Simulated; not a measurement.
**Does relaxation matter for the field gradients of LuPO4?**

Start: an entry of the Crystallography Open Database (COD) (listed for 873 K).

```
Lu P O
1.0
    -3.40660    3.40660    2.99070
     3.40660   -3.40660    2.99070
     3.40660    3.40660   -2.99070
Lu P O
2 2 8
Direct
  0.75000 0.25000 0.50000
  0.00000 0.00000 0.00000
  0.50000 0.50000 0.00000
  0.25000 0.75000 0.50000
  0.51970 0.34250 0.17720
  0.09250 0.41530 0.32280
  0.16530 0.34250 0.82280
  0.09250 0.76970 0.67720
  0.23030 0.90750 0.32280
  0.65750 0.48030 0.82280
  0.58470 0.90750 0.67720
  0.65750 0.83470 0.17720
```

Atoms are numbered from 1 in the order listed; like atoms form one site, named after its first atom.

The numbers come from a DFT calculation (PBE, plane waves and PAW, scalar-relativistic, 420 eV cutoff, Γ-centred 5×5×5 k-points, Fermi–Dirac smearing 0.02 eV).

The largest force at the start is 1.1 eV/Å. Relaxing the ions at fixed cell moves them by 0.032 Å at most (atom 12, O) and 0.026 Å rms. End positions:

```
CELL_PARAMETERS angstrom
-3.40660 3.40660 2.99070
3.40660 -3.40660 2.99070
3.40660 3.40660 -2.99070
ATOMIC_POSITIONS crystal
Lu 0.75000 0.25000 0.50000
Lu 0.00000 0.00000 0.00000
P 0.50000 0.50000 0.00000
P 0.25000 0.75000 0.50000
O 0.51435 0.33719 0.17716
O 0.08719 0.41002 0.32284
O 0.16002 0.33719 0.82284
O 0.08719 0.76435 0.67716
O 0.23565 0.91281 0.32284
O 0.66281 0.48565 0.82284
O 0.58998 0.91281 0.67716
O 0.66281 0.83998 0.17716
```

```tsv
site	atom	moved (Å)	first shell before	first shell after	V_zz before (10²¹ V/m²)	η before
Lu	1	0.000	8 O at 2.27–2.38 Å	8 O at 2.26–2.35 Å	-2.05	0.00
P	3	0.000	4 O at 1.53 Å	4 O at 1.55 Å	-0.34	0.00
O	5	0.032	1 P at 1.53 Å, 2 Lu at 2.27–2.38 Å	1 P at 1.55 Å, 2 Lu at 2.26–2.35 Å	8.77	0.29
```

**Question.** What are V_zz and η after the relaxation?

**Answer.** 

| site | atom | V_zz after | η after | change of V_zz |
| --- | --- | --- | --- | --- |
| Lu | 1 | -3.50 | 0.00 | -1.45 |
| P | 3 | -0.63 | 0.00 | -0.29 |
| O | 5 | 9.30 | 0.21 | +0.53 |

The largest change of V_zz is on Lu, from -2.05 to -3.50. In per cent, |V_zz| changes by +70 on Lu, +6 on O (all sites that start above 0.5).

Without spin–orbit coupling the gradients at and beside Lu can be off by some per cent, at some sites by more.

Of two timed runs behind this (inputs of 12 atoms), the shorter needed 20 s of wall time and the longer 54 s, on one thread of Arm Neoverse V1. Launch command: `dft run input.yaml --threads 1 --pin off --max-ram 2560MiB --backend cpu --events-out ev --progress --plain --runs-dir out`. The hosts were shared, so the times are rough. The program was a development build.
